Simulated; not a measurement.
Runs of the program on Cu3Pd. The structure is cubic, space group Pm-3m (No. 221). The conventional cell has a = 3.690 Å, b = 3.690 Å, c = 3.690 Å, α = 90.00°, β = 90.00°, γ = 90.00°. Pd (site symmetry m-3m) is surrounded by 12 Cu at 2.61 Å. Cu (site symmetry 4/mmm) has 4 Pd at 2.61 Å and 8 Cu at 2.61 Å as nearest neighbours.

| level | cutoff (eV) | gap on the mesh (eV) | pressure (GPa) | relaxed volume (Å³/atom) |
| --- | --- | --- | --- | --- |
| LDA | 420 | none | 0.0 | 11.79 |
| PBEsol | 420 | none | 0.0 | 12.21 |
| RPBE | 420 | none | 0.0 | (b) |
| BLYP | 420 | none | 0.0 | 13.68 |
| revPBE | 420 | none | 0.0 | 13.19 |
| r2SCAN | 500 | none | 0.0 | (a) |

Alike in all rows: task relaxation of cell and atoms; potentials or basis built-in PAW; no spin polarisation; cell relaxed; k mesh 7 × 7 × 7; smearing fermi-dirac 0.05 eV.

Problem. Estimate the missing entries.

Solution. (a) 12.40; (b) 13.31.

Caveats: the plane-wave basis is chosen anew once the cell has moved, so the energies of steps on either side of that aren't comparable; the PAW data sets come from PBE, with cores solved anew for the run's functional, which leaves a small shift of forces and pressure.

A k mesh can miss the band edges, and the runs leave out spin-orbit coupling on Pd.

A gap of «none» marks a metal or a gap under the smearing width.

Runs at the PBE level aren't shown here.

Wall-clock times with 4 atoms in the input: LDA cell relaxation, 7.6 s; PBEsol cell relaxation, 7.8 s; revPBE cell relaxation, 11 s; RPBE cell relaxation, 11 s; BLYP cell relaxation, 12 s; r2SCAN cell relaxation, 15 s. They ran on 2 threads of Arm Neoverse V1. The times give a sense of scale, and aren't a controlled comparison. The hosts were shared, and the program was a development build.
